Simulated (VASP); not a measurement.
NiSe, 4 atoms in the cell. The structure is hexagonal, space group P6_3/mmc (No. 194). Conventional cell: a = 3.661 Å, b = 3.661 Å, c = 5.356 Å, α = 90.00°, β = 90.00°, γ = 120.00°. Ni (site symmetry -3m) has 6 Se at 2.50 Å and 2 Ni at 2.68 Å as nearest neighbours. Se (site symmetry -6m2) is surrounded by 6 Ni at 2.50 Å. 

| Quantity | Value |
| --- | --- |
| Program | VASP 6.6.1 |
| Task | single point |
| Functional | PBEsol |
| Potentials or basis | VASP PAW PBE potentials, release 64 (Ni, Se) |
| Cutoff | 520 eV |
| k mesh | 7 × 7 × 4 |
| Occupations | gaussian, width 0.05 eV |
| Spin | collinear spin, ferromagnetic start |
| Starting moments | [1.0, 1.0, 0.0, 0.0] μB |
| Hubbard terms | Ni d U = 5.5 eV |
| Further INCAR settings | ALGO = Normal; EDIFF = 1e-06; NBANDS = 28 |

Potentials or basis: VASP PAW PBE potentials, release 64 (Ni, Se).

The run is started by

```sh
$ cat potpaw_PBE.64/Ni/POTCAR potpaw_PBE.64/Se/POTCAR > POTCAR
$ mpirun -np 1 vasp_std > vasp.out
```

Hardware: 1 thread of Intel(R) Xeon(R) 6975P-C (Granite Rapids), on a shared host.

**Question.** How long does it take, and how much memory?

**Answer.** It took 2.9 min on 1 thread of Intel(R) Xeon(R) 6975P-C (Granite Rapids), on a shared host, peak memory 0.25 GiB. Counts: scf iterations 63, k points 24.
